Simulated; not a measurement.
# HfBrN, relaxed, part 2 of 2

Wanted: the geometry at rest of HfBrN (a database structure at a slightly changed volume), relaxing the atoms in a fixed cell, and its electronic structure there.

DFT, r2SCAN, no spin polarisation, plane waves, PAW. Relaxing the atoms in a fixed cell.

## (3) More of the same log

Output, continued:

```text
preconditioner: auto → Resta (q_TF=auto, 2.514 Å⁻¹)  ε∞=4.7  [insulator: Δε(μ)=2.553 eV  Ē_g=13.450 eV  σ=0.014 eV  W_gap=1.00  n_scr=38 (ndim 8)  ℏωp=25.8 eV  f_vac=0.154  D(μ)=0.00/eV (n_scr^D=0)  ε∞_Penn≈4.7]
SCF iter   2: F=—  HF=-37832.889742 eV  |F-HF|=—  |Δ(HF+E_count)|=   9.49e-4  S|Δr|=    0.00e0  Δρ=3.24e-4  dr2=8.50e-5  dr2_τ=7.42e-6  ethr=5.31e-7  ⟨swp⟩=2.0  Hψ=3129  notcnv=0  defer=71
SCF iter   3: F=—  HF=-37832.889725 eV  |F-HF|=—  |Δ(HF+E_count)|=   1.74e-5  S|Δr|=    0.00e0  Δρ=6.40e-5  dr2=4.12e-6  dr2_τ=3.92e-7  ethr=1.12e-7  ⟨swp⟩=2.0  Hψ=2288  notcnv=0  defer=71
SCF iter   4: F=-37832.889725 eV  HF=-37832.889726 eV  |F-HF|=6.88e-7  |Δ(HF+E_count)|=   1.38e-6  S|Δr|=    0.00e0  Δρ=2.32e-5  dr2=6.11e-7  dr2_τ=8.74e-8  ethr=2.41e-9  ⟨swp⟩=16.0  Hψ=15001  notcnv=0
SCF 4 converged in 4 iterations: F = -37832.889725 eV  dr2 = 6.11e-7
relax step   4: F+E_penalty+E_count = -37832.88972542 eV  Δ(F+E_penalty+E_count) = -5.508e-4 eV  max|allowed force component| = 3.969e-3 eV/Å  Δτ_max = 0.0037 Å  (4 SCF iters, dr2 threshold 1.83e-6 eV, accepted)
iter 1 solved again at ethr=8.05e-10 eV; its pass at ethr=3.10e-3 eV (dr2=6.11e-7 eV) is discarded
SCF iter   1: F=—  HF=-37832.889726 eV  |F-HF|=—  |Δ(HF+E_count)|=         —  Δρ=2.32e-5  dr2=6.11e-7  dr2_τ=8.73e-8  ethr=8.05e-10  ⟨swp⟩=1.0  Hψ=3712  notcnv=0
preconditioner: auto → Resta (q_TF=auto, 2.514 Å⁻¹)  ε∞=4.7  [insulator: Δε(μ)=2.554 eV  Ē_g=13.453 eV  σ=0.014 eV  W_gap=1.00  n_scr=38 (ndim 8)  ℏωp=25.8 eV  f_vac=0.155  D(μ)=0.00/eV (n_scr^D=0)  ε∞_Penn≈4.7]
SCF iter   2: F=—  HF=-37832.889726 eV  |F-HF|=—  |Δ(HF+E_count)|=   1.59e-7  S|Δr|=    0.00e0  Δρ=1.13e-5  dr2=1.90e-7  dr2_τ=2.51e-8  ethr=8.04e-10  ⟨swp⟩=2.0  Hψ=2610  notcnv=0
SCF iter   3: F=—  HF=-37832.889726 eV  |F-HF|=—  |Δ(HF+E_count)|=   1.03e-8  S|Δr|=    0.00e0  Δρ=8.25e-6  dr2=1.01e-7  dr2_τ=3.28e-9  ethr=1.32e-10  ⟨swp⟩=9.9  Hψ=11505  notcnv=0
SCF iter   4: F=-37832.889726 eV  HF=-37832.889726 eV  |F-HF|=1.95e-9  |Δ(HF+E_count)|=   5.20e-8  S|Δr|=    0.00e0  Δρ=1.66e-6  dr2=4.72e-9  dr2_τ=1.68e-10  ethr=1.32e-10  ⟨swp⟩=9.8  Hψ=10465  notcnv=0
SCF 5 converged in 4 iterations: F = -37832.889726 eV  dr2 = 4.72e-9
relax step   5: F+E_penalty+E_count = -37832.88972601 eV  Δ(F+E_penalty+E_count) = -5.933e-7 eV  max|allowed force component| = 4.213e-3 eV/Å  Δτ_max = 0.0000 Å  (4 SCF iters, accepted)
iter 1 solved again at ethr=6.21e-12 eV; its pass at ethr=3.10e-3 eV (dr2=4.72e-9 eV) is discarded
SCF iter   1: F=—  HF=-37832.889726 eV  |F-HF|=—  |Δ(HF+E_count)|=         —  Δρ=1.66e-6  dr2=4.72e-9  dr2_τ=1.68e-10  ethr=6.21e-12  ⟨swp⟩=1.0  Hψ=4256  notcnv=0
preconditioner: auto → Resta (q_TF=auto, 2.514 Å⁻¹)  ε∞=4.7  [insulator: Δε(μ)=2.554 eV  Ē_g=13.452 eV  σ=0.014 eV  W_gap=1.00  n_scr=38 (ndim 8)  ℏωp=25.8 eV  f_vac=0.155  D(μ)=0.00/eV (n_scr^D=0)  ε∞_Penn≈4.7]
SCF iter   2: F=-37832.889726 eV  HF=-37832.889726 eV  |F-HF|=1.02e-9  |Δ(HF+E_count)|=   1.31e-9  S|Δr|=    0.00e0  Δρ=1.08e-6  dr2=2.19e-9  dr2_τ=5.05e-11  ethr=6.21e-12  ⟨swp⟩=7.8  Hψ=8733  notcnv=0
SCF 6 converged in 2 iterations: F = -37832.889726 eV  dr2 = 2.19e-9
SCF converged after 2 iterations
Stability not checked: this state was not tested for a lower state beside it, because cold or Methfessel-Paxton smearing, or corrected tetrahedra, fill the levels in a way that the test cannot read (fill_not_monotonic; see scf.lower_state_search)
Free energy (F): -37832.889726 eV
Harris-Foulkes:  -37832.889726 eV  (|F-HF|=1.02e-9)
Internal energy: -37832.889726 eV  (E = F + TS)
E sigma→0 (E₀):  -37832.889726 eV
Fermi energy:    9.995254 eV
Step filling:    the computed levels leave a gap of 2.5542 eV = 185.1 smearing widths at the electron count; against every level under it full and every level over it empty, smearing changes F+E_penalty+E_count by +0.00e0 meV and its σ→0 estimate by +0.00e0 meV
--- Per-component energies (eV) ---
  E_band       = -468.423341
  E_kinetic    = 1377.482585
  E_local      = -21729.556543  (includes V_loc(G=0)·N_el)
  E_nonlocal   = -2264.161409
  E_hartree    = 10150.738140
  E_xc         = -1189.529777
  E_vxc        = -986.860988  (∫ρ·V_xc dr)
  E_paw        = -18702.206079  (= ΣΔE_a)
  E_vpaw       = 2783.344441  (= ΣTr[D̂ρ^β])
  E_aug_tail   = 0.000037  (compensation charges beyond the density's cutoff)
  E_vtau       = 49.853054  (kinetic-family band-sum trace: ∫τ·v_τ [+ j·A + Jᵃ·Aᵃ] dr)
  E_ewald      = -5475.924207
  E_core_change = 0.267527  (= ΣΔE_core)
  E_smearing   = -0.000000  (= −TS)
  E_closure    = 0.000000  (closes the sum)
  Σ components = -37832.889726   (vs F -37832.889726, Δ=0.00e0)
--- Forces (eV/Å), atoms counted from 1 ---
  atom   1  Br     0.00000000     0.00000000    -0.00199962
  atom   2  Br     0.00000000     0.00000000     0.00199962
  atom   3  N      0.00000000     0.00000000    -0.00043482
  atom   4  N      0.00000000     0.00000000     0.00043482
  atom   5  Hf     0.00000000     0.00000000     0.00421601
  atom   6  Hf     0.00000000     0.00000000    -0.00421601
  max |Σ_I F_I| component: 0.00e0 eV/Å
--- Stress (GPa, compression-positive) ---
        1.988807       0.000000       0.000000
        0.000000       2.466214       0.000000
        0.000000       0.000000       1.381210
  P = ⅓ Tr σ = 1.9454 GPa (19.454 kbar)
--- Band table (eV; the first three rows and the last of 32) ---
  k-point 0: bands = ["-54.3638", "-54.3221", "-22.6526", "-22.5214", "-22.4241", "-22.3960", "-22.2104", "-22.2064", "-6.9107", "-6.2613", "-5.9705", "-5.4895", "-2.7599", "-2.7440", "-2.7342", "-2.7333", "-2.7331", "-2.7191", "-2.7190", "-2.7091", "-2.6908", "-2.6884", "-2.6771", "-2.6765", "-2.6696", "-2.5468", "3.7962", "4.5235", "4.7267", "4.8116", "6.0873", "6.2544", "6.5787", "6.9554", "6.9646", "7.1488", "8.0765", "8.7182", "11.2724", "12.3460", "12.6598", "13.7423", "13.7905", "14.2562", "14.5829", "15.1030"]
  k-point 1: bands = ["-54.3638", "-54.3221", "-22.6526", "-22.5214", "-22.4241", "-22.3960", "-22.2104", "-22.2064", "-6.8341", "-6.4588", "-5.8397", "-5.4964", "-2.7599", "-2.7440", "-2.7342", "-2.7334", "-2.7331", "-2.7191", "-2.7190", "-2.7089", "-2.6887", "-2.6884", "-2.6771", "-2.6765", "-2.6696", "-2.5486", "3.6005", "4.7277", "4.8200", "4.9045", "6.0591", "6.1778", "6.5233", "6.7179", "7.0288", "7.3317", "7.9523", "8.7026", "11.2725", "12.3215", "12.6667", "13.6049", "14.2553", "14.4818", "14.7342", "15.3159"]
  k-point 2: bands = ["-54.3606", "-54.3230", "-22.6513", "-22.5032", "-22.4955", "-22.3641", "-22.2483", "-22.2193", "-6.7405", "-6.1928", "-5.9549", "-5.4746", "-2.7584", "-2.7434", "-2.7421", "-2.7330", "-2.7278", "-2.7199", "-2.7143", "-2.7103", "-2.7001", "-2.6924", "-2.6765", "-2.6716", "-2.6715", "-2.5623", "4.0871", "4.4425", "4.7870", "4.8386", "6.0664", "6.2684", "6.4345", "6.6600", "6.9231", "7.2199", "7.4422", "8.1909", "11.7604", "12.6475", "13.1377", "13.7724", "14.0312", "14.2627", "14.5759", "15.0935"]
  k-point 31: bands = ["-54.3366", "-54.3366", "-22.7303", "-22.7303", "-22.4791", "-22.4791", "-22.2400", "-22.2400", "-5.9535", "-5.9535", "-4.8055", "-4.8055", "-2.7653", "-2.7653", "-2.7453", "-2.7453", "-2.7306", "-2.7306", "-2.7190", "-2.7190", "-2.7046", "-2.7046", "-2.6742", "-2.6742", "-2.5483", "-2.5483", "3.3038", "3.3038", "4.8169", "4.8169", "5.5866", "5.5866", "5.9653", "5.9653", "6.7334", "6.7334", "6.9281", "6.9281", "12.4889", "12.4889", "12.8353", "12.8353", "14.2922", "14.2922", "15.1952", "15.1952"]
--- Relaxed structure (5 steps of the walk, 5 accepted, 0 SCFs on fresh bases) ---
  F+E_penalty+E_count = -37832.88972601 eV   max|allowed force component| = 4.213e-3 eV/Å
  atoms:
    - { symbol: Br, position: [0.25, 0.25, 0.3423441030970912] }
    - { symbol: Br, position: [0.7499999999999999, 0.75, 0.6576558969029087] }
    - { symbol: N, position: [0.25, 0.25, 0.9640409107557768] }
    - { symbol: N, position: [0.7499999999999999, 0.75, 0.03595908924422315] }
    - { symbol: Hf, position: [0.25, 0.75, 0.10109477524181827] }
    - { symbol: Hf, position: [0.7499999999999999, 0.25, 0.8989052247581818] }
--- Löwdin populations: 6 sites ---
  site symbol       q [e]
     0     Br      7.2141
     1     Br      7.2141
     2      N      5.7825
     3      N      5.7825
     4     Hf     24.9057
     5     Hf     24.9057
  spilling = 0.002572 (of n_electrons = 76.000000)
--- Bader charges: 6 sites ---
  site symbol  charge [e]  shift [e]
     0     Br     -0.6560     0.0002
     1     Br     -0.6560     0.0002
     2      N     -1.7559     0.0043
     3      N     -1.7559     0.0043
     4     Hf      2.4119     0.0042
     5     Hf      2.4119     0.0042
  estimated error of the sums over rays = 4.7e-4 e
```

It took 92 s on 2 threads of an Arm CPU, shared host; peak memory 0.78 GiB.

The steps of the relaxation:

```csv
step,energy from step 1 (eV/cell),largest force component (eV/Å)
1,0.0000,0.4074
2,-0.0145,0.1664
3,-0.0203,0.1046
4,-0.0208,0.0040
5,-0.0208,0.0042
```

Step 1 is the start. Step 5 solves the same geometry again.

The largest move, 0.04 Å, is shared by several atoms, N4 among them.

## (4) Density of states

States per cell by energy window, from dos.tsv and pdos.tsv (tetrahedra; eV from the Fermi level):

```csv
from,to,total,Br p,Hf d,N p
-7.0,-6.0,1.73,0.25,0.43,0.83
-6.0,-5.0,5.41,1.84,1.26,1.98
-5.0,-4.0,5.88,2.66,1.24,1.74
-4.0,-3.0,5.58,3.59,0.63,1.19
-3.0,-2.0,4.96,2.28,0.33,2.18
-2.0,-1.0,0.44,0.03,0.04,0.35
-1.0,0.0,0.00,0.00,0.00,0.00
0.0,1.0,0.00,0.00,0.00,0.00
1.0,2.0,0.23,0.00,0.20,0.02
2.0,3.0,4.97,0.30,3.71,0.54
3.0,4.0,4.51,0.26,3.56,0.30
```

On the mesh the valence top lies at -1.28 eV and the conduction bottom at 1.28 eV on this scale.

## (5) Atomic charges

By element, from the tables in the log (a charge is positive for electrons lost): Löwdin charges also hold the electrons that the projection spills.

```csv
element,atoms,Bader charge (e),Bader volume (Å³),Löwdin charge (e)
Br,2,-0.66,35.8,-0.21
N,2,-1.76,14.9,-0.78
Hf,2,+2.41,11.4,+1.09
```

Löwdin charges rest on a small set of atomic orbitals that misses 0.3 % of the electrons, so they need not add up to the cell's charge and can differ from Bader's even in sign.

## (6) Maps of the fields

Maps in the plane spanned by b and c at height 0.750 along a (axes of the input's cell), one cell: b runs left to right (11 points from zero), c bottom to top (26 points), 90° apart. Near the nuclei they are pseudo-fields.

Valence density. Ten steps from '0' (0.01 e/Å³) to '9' (32.30 e/Å³), finer at the low end (step k begins (100^(k/10) - 1)/99 of the way up):
```
24776323332
36998521111
37998511001
25786410001
12443211111
11111112222
21001123333
21001233123
21000232013
21000123223
10000123332
00000011211
00000000000
00000000000
00000000000
00000000000
00000000000
00000000000
00000000000
00000000000
00000000000
00000001110
10000012322
10000124543
21001135554
22332234553
```

ELF. Ten even steps from '0' (0.00) to '9' (0.89):
```
26998348897
38999615772
49989711221
38999611110
13665225663
61111379998
96103899789
98215994008
98205991006
97104995028
96003899999
73001689999
30000157886
00000002321
00000000000
00000000000
00000000000
00000000000
00000000000
00000000110
10000024553
41000367887
74001689998
84002798679
82001597029
52453288469
```

Atoms within 0.2 Å of the plane, in fractions of b and c: Br at (0.75, 0.66), N at (0.75, 0.04), Hf at (0.25, 0.90).

At the density minimum on some short contacts:

```csv
contact,length (Å),minimum at (fraction),density (e/Å³),ELF
N3–Hf6,2.119,0.47,0.721,0.29
Br1–Hf5,2.723,0.53,0.336,0.26
```

## (7) Summary of results

This closing draws on all 2 parts.

```
                            quantity                          value
                               moves                              3
                       energy gained                   3.5 meV/atom
                        largest move                     0.04 Å (N)
space group (0.01 Å), before / after                    Pmmn / Pmmn
     pressure left in the fixed cell                        1.9 GPa
                          gap (mesh)                2.55 eV, direct
                       Bader charges  Br -0.66, N -1.76, Hf +2.41 e
```

**Reading.** In the fixed cell the largest move of an atom is 0.04 Å; the energy fell by 3.5 meV per atom. With 8 symmetry operations imposed, the end may be a saddle point towards distortions that break them. It is gapped: 2.55 eV, direct at the points sampled; within 0.7 eV of the edges the states project mainly on N p (80 %) below and Hf d (87 %) above. A semilocal functional usually gives too small a gap. Hf loses most charge (+2.41 e on average) and N gains most (-1.76 e).

Limits of this run: the SCF threshold is loose for a stress.
